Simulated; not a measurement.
# ZrRu: enthalpy against pressure

ZrRu, Pm-3m, a = 3.270 Å. The structure is a COD entry; whether it is the stable form wasn't checked. The program: PBE, PAW, 420 eV, Γ-centred 14×14×14 mesh on 2 atoms, Gaussian smearing 0.10 eV; no spin polarisation. Cell and atoms are relaxed at each pressure, and no other structure is tried, so the rows at high pressure may lie past a change of phase. y is the enthalpy over the state at zero pressure; there V0 = 17.485 Å³/atom. The pressures are the targets, met within 0.03 GPa.

| P (GPa) | y (eV/atom) |
| --- | --- |
| -1.0 | -0.1094 |
| 0.0 | 0.0000 |
| 1.0 | 0.1088 |
| 4.0 | 0.4319 |
| 12.0 | 1.2705 |
| 25.0 | ? |
| 50.0 | 4.9229 |
| 90.0 | 8.3749 |

Q: Fit y = c1 P + c2 P² + c3 P³ to the other rows, say what c1 and c2 mean, and predict the missing value.

A: Least squares on the rows shown. y = 0.10874 P − 0.00024480 P² + 7.8379×10⁻⁷ P³. Since dH/dP = V, c1 is V0: 0.10874 eV/GPa × 160.2 = 17.420 Å³ against 17.485; c2 = −V0/(2B0) gives B0 = 222 GPa, where a Birch–Murnaghan fit to the volumes of the same runs (not shown) gives 182 GPa: a cubic over this range folds the higher terms into c2. At P = 25.0 the fit asked for gives 2.5777 eV/atom. The run gave 2.5739 eV/atom, so the fit is 0.0038 eV/atom too high, 0.045 % of the span of the series, against an rms of 0.0004 eV/atom on the fitted rows. With a term in P⁴ added, a fit to the same known rows predicts 2.5730 eV/atom, so most of the miss is curvature that the known rows already hold.

Run times: 8 of the runs behind this (inputs of 2 atoms) took 10 to 20 s of wall time each (median 19 s), on one thread of Intel Xeon 6975P-C (Granite Rapids), where recorded. Among them: PBE cell relaxation, 13 s. Launch command of the longest: `dft run input.yaml --threads 1 --pin off --max-ram 1331MiB --backend cpu --events-out ev --progress --plain --runs-dir out`. Some hosts were shared, so the times are rough. The program was a development build.
